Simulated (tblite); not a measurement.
Settings test, tblite on CdTe

Simulated with tblite 0.8.0. This is a test of settings. The cell began as a database structure and was relaxed with r2SCAN in plane waves (unnamed code). All runs are without spin polarisation.

Space group P6_3mc (No. 186), hexagonal; conventional cell a = 4.634 Å, c = 7.596 Å, 35.32 Å³ an atom. Around Cd lie 4 Te at 2.84 Å; around Te lie 4 Cd at 2.84 Å.

The base run uses GFN1-xTB on a cluster of 72 atoms.

```python
import json
from ase import Atoms
from ase.build import make_supercell
from ase.units import Bohr, GPa, Hartree
from tblite.interface import Calculator

atoms = Atoms(['Cd', 'Cd', 'Te', 'Te'],
              cell=[[4.634087, -0.0, 0.0], [-2.317043, 4.013237, -0.0], [0.0, -0.0, 7.596297]],
              scaled_positions=[[0.333333, 0.666667, 0.000266], [0.666667, 0.333333, 0.500266], [0.333333, 0.666667, 0.374734], [0.666667, 0.333333, 0.874734]],
              pbc=True)
cluster = make_supercell(atoms, [[3, 0, 0], [0, 3, 0], [0, 0, 2]])
calc = Calculator('GFN1-xTB', cluster.numbers, cluster.positions / Bohr, lattice=cluster.cell[:] / Bohr, periodic=cluster.pbc)
calc.set('temperature', 0.02 / Hartree)
calc.set('max-iter', 150)
res = calc.singlepoint()
levels = res.get('orbital-energies') * Hartree
nv = round(res.get('orbital-occupations').sum() / 2)
cells = len(cluster) // len(atoms)
out = {'energy_per_cell': res.get('energy') * Hartree / cells, 'homo': levels[nv - 1], 'lumo': levels[nv],
       'stress': (-res.get('virial') * Hartree / cluster.get_volume() / GPa).tolist(), 'charges': res.get('charges')[:len(atoms)].tolist(), 'electrons': 2 * nv / cells}
json.dump(out, open('results.json', 'w'))
for key, value in out.items():
    print(key, value)
```

Command: `python run.py`. It took 2.7 s on 1 thread of INTEL(R) XEON(R) PLATINUM 8581C CPU @ 2.30GHz (Emerald Rapids), on a shared host, peak memory 0.12 GiB.

It converged with no gap at the points read and a pressure of 2.22 GPa (positive in compression). xTB was fitted to molecules, so gaps, charges and pressures of solids can be far off.

Each further run moved one setting: mixer-damping (damping of the charge mixer); accuracy (scale of the thresholds); method (Hamiltonian); max-iter (limit on cycles); cluster (size of the cluster in conventional cells). Changes are from the base run, which isn't itself converged in every setting; energies of another Hamiltonian, functional, basis or charge aren't compared, and those at a high electronic temperature are mostly its entropy term.

```tsv
setting	how it ended	gap change (eV)	energy change (meV/atom)	pressure change (GPa)	time (s)
mixer-damping = 0.7	converged	0.00	0.0	0.00	2.8
accuracy = 0.01	converged	0.00	0.0	0.00	3.5
method = IPEA1-xTB	converged	2.72	–	-5.08	2.1
max-iter = 2 (poor on purpose)	not converged	–	–	–	1.7
cluster = 1x1x1 (poor on purpose)	converged	0.00	3053.0	28.90	0.45
```

mixer-damping = 0.7 changes nothing that matters here. accuracy = 0.01 changes nothing that matters here. With max-iter = 2 the cycle ended unconverged.

The end of the log, shortened, for max-iter = 2:

```
------------------------------------------------------------
  cycle        total energy    energy error   density error
------------------------------------------------------------
      1     -169.8799554306  -1.6955713E+02   5.0409329E-01
      2     -169.3342770159   5.4567841E-01   2.9704364E-01
------------------------------------------------------------
 total:                                   1.293 sec
tblite.exceptions.TBLiteRuntimeError: SCF not converged in 2 cycles
```

No spin-orbit coupling is included; it can move band edges with weight on the heavy atoms by tenths of an eV.
